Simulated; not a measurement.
## ZrRh, one cell by several methods

```xyz
2
Lattice="3.2950 0.0000 0.0000 0.0000 3.2950 0.0000 0.0000 0.0000 3.2950" Properties=species:S:1:pos:R:3 pbc="T T T"
Zr    1.6475    1.6475    1.6475
Rh    0.0000    0.0000    0.0000
```

Atom numbers follow the list: Zr1, Rh2.

The conventional cell has a = 3.295 Å, b = 3.295 Å, c = 3.295 Å, α = 90.00°, β = 90.00°, γ = 90.00°. Zr (atom 1) is surrounded by 8 Rh at 2.85 Å. Around Rh (atom 2) lie 8 Zr at 2.85 Å.

The geometry is COD entry 1523579, unchecked; take it as a test cell.

Spin polarisation is left out, and whether a magnetic state lies lower isn't shown here.

All numbers are computed: DFT, PBEsol, PAW with the program's default frozen-core files, scalar-relativistic; DFT, PBEsol, all-electron PAW with datasets made for the crystal, scalar-relativistic; DFT, PBEsol, all-electron LAPW, scalar-relativistic.

For PAW: a Γ-centred 11×11×11 k mesh, Fermi–Dirac smearing of 0.05 eV, cutoff 420 eV, no spin polarisation; the PAW files were made with PBE, and the program remakes their frozen cores for this functional. The crystal-made all-electron datasets (AE datasets) take a cutoff of 260 eV at this cell. LAPW targets a basis error of 1 meV/atom. The runs share mesh, smearing and spin set-up. Plane-wave (PAW) pressures include the program's estimate of the Pulay term.

Stress and pressure are positive in compression.

Levels count from the Fermi level.

```tsv
quantity	PAW	AE datasets	LAPW
pressure (GPa)	-6.11	-6.11	-6.11
highest filled level at R (eV)	-0.914	-0.914	-0.914
lowest empty level at R (eV)	4.715	4.717	4.717
highest filled level at X (eV)	-1.187	-1.189	-1.189
lowest empty level at X (eV)	0.186	0.186	0.186
highest filled level at Γ (eV)	-2.277	-2.277	-2.277
lowest empty level at Γ (eV)	1.083	1.085	1.085
```

PAW's pressure differs from the LAPW value by about 0.01 GPa or less.

Run times: 3 timed runs behind this (inputs of 2 atoms) took 14 to 41 s of wall time each, on one thread of Arm Neoverse V1. Launch command: `dft run input.yaml --threads 1 --pin off --max-ram 3072MiB --backend cpu --events-out ev --progress --plain --runs-dir out`. The hosts were shared, and the program was a development build.
